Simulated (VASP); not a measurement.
A run of VASP 6.6.1:

File run.py:

```python
from ase.calculators.vasp import Vasp
from ase.dft.bandgap import bandgap
from ase.io import read

atoms = read('POSCAR')
calc = Vasp(
    directory='calc',
    xc='rpbe',
    pp='PBE',
    setups='materialsproject',
    prec='Accurate',
    encut=520,
    ediff=1e-06,
    ismear=0,
    sigma=0.1,
    lreal=False,
    lasph=True,
    nelm=60,
    algo='Normal',
    isif=2,
    lwave=False,
    lcharg=False,
    kpts=[11, 11, 11],
    gamma=True,
)
atoms.calc = calc

print('energy (eV):', atoms.get_potential_energy())
print('free energy (eV):', atoms.get_potential_energy(force_consistent=True))
print('forces (eV/A):')
print(atoms.get_forces())
print('stress (eV/A^3, Voigt):', atoms.get_stress())
print('Fermi level (eV):', calc.get_fermi_level())
gap, top, bottom = bandgap(calc)
print('band gap (eV):', gap, 'from (spin, k, band)', top, 'to', bottom)
```

Contents of POSCAR:

```
CuPt
1.0
    1.3622969706      0.7865225227      4.2444549900
   -1.3622969706      0.7865225227      4.2444549900
    0.0000000000     -1.5730450454      4.2444549900
Pt Cu
1 1
Direct
    0.5000000000      0.5000000000      0.5000000000
    0.0000000000      0.0000000000      0.0000000000
```

Potentials or basis: VASP PAW PBE potentials, release 64 (Pt, Cu_pv).

Launch:

```bash
$ python run.py
```

Hardware: 1 thread of Intel(R) Xeon(R) Platinum 8375C CPU @ 2.90GHz (Ice Lake), on a shared host.

How long does it take, and how much memory?

Wall time 3.3 min on 1 thread of Intel(R) Xeon(R) Platinum 8375C CPU @ 2.90GHz (Ice Lake), on a shared host, peak memory 0.25 GiB. Counts: scf iterations 13, k points 146.
